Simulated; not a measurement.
GaAsO4 (P3_121) from a database structure, relaxed with r2SCAN. It is trigonal, P3_121 (No. 152); conventional cell a = 4.998 Å, c = 11.438 Å, 13.75 Å³ an atom. Around Ga lie 4 O at 1.83–1.84 Å; around As lie 4 O at 1.68–1.69 Å; around O lie 1 As at 1.68 Å and 1 Ga at 1.84 Å; around O lie 1 As at 1.69 Å and 1 Ga at 1.83 Å.

4 runs of a plane-wave code on this cell differ in the functional (and in the settings that go with it). Levels are in eV from each run's valence top; v1 is the last filled band, c1 the first empty one.

Run A, mean stress -0.2 GPa (compression positive):
```tsv
point	v5	v3	v1	c1	c2	c3
Γ	-0.39	-0.15	-0.08	6.15	8.15	8.15
M	-0.28	-0.19	0.00	8.28	8.55	9.17
K	-0.23	-0.11	-0.02	8.58	8.84	8.84
A	-0.42	-0.16	-0.14	6.80	6.80	9.19
L	-0.30	-0.16	-0.02	8.39	8.43	9.14
H	-0.22	-0.12	-0.11	8.57	8.57	9.29
```

Run B, mean stress 0.0 GPa (compression positive):
```tsv
point	v5	v3	v1	c1	c2	c3
Γ	-0.43	-0.14	-0.07	4.14	6.04	6.04
M	-0.26	-0.17	0.00	6.14	6.38	6.97
K	-0.20	-0.12	-0.01	6.41	6.68	6.68
A	-0.45	-0.12	-0.12	4.77	4.77	6.98
L	-0.30	-0.16	-0.02	6.24	6.28	6.95
H	-0.22	-0.10	-0.10	6.42	6.42	7.08
```

Run C, mean stress +6.5 GPa (compression positive):
```tsv
point	v5	v3	v1	c1	c2	c3
Γ	-0.44	-0.13	-0.06	3.52	5.36	5.36
M	-0.26	-0.17	0.00	5.42	5.64	6.23
K	-0.20	-0.12	-0.01	5.67	5.94	5.94
A	-0.46	-0.12	-0.11	4.14	4.14	6.24
L	-0.30	-0.16	-0.02	5.51	5.55	6.21
H	-0.22	-0.10	-0.10	5.68	5.68	6.32
```

Run D, mean stress -0.1 GPa (compression positive):
```tsv
point	v5	v3	v1	c1	c2	c3
Γ	-0.39	-0.15	-0.08	5.41	7.38	7.38
M	-0.27	-0.19	0.00	7.50	7.77	8.39
K	-0.23	-0.11	-0.02	7.80	8.06	8.06
A	-0.42	-0.15	-0.14	6.05	6.05	8.41
L	-0.30	-0.16	-0.02	7.61	7.66	8.36
H	-0.22	-0.12	-0.11	7.80	7.80	8.50
```

Problem. Match the runs to PBE, r2SCAN, HSE06, PBE0.

Solution. A is PBE0, B is r2SCAN, C is PBE, D is HSE06. In order of the gap: PBE 3.52, r2SCAN 4.14, HSE06 5.41, PBE0 6.15 eV.

No spin polarisation and no zero-point or thermal motion.

The runs are scalar-relativistic, without spin-orbit coupling.

The program warns that its thresholds are loose for a hybrid's stress.

The meshes of the hybrids are coarse, so their gaps aren't converged to the digits shown.

Wall time of the runs with 18 atoms in the input: PBE band structure, 9.8 s; r2SCAN single point, 9.8 s; r2SCAN relaxation, 20 s; PBE relaxation, 24 s; HSE06 single point, 3.5 min; PBE0 single point, 3.7 min. They ran on one NVIDIA H100 GPU, with 2 threads of AMD EPYC 7R13 (Zen 3). This isn't a like-for-like benchmark. The hosts were shared, and the program was a development build.
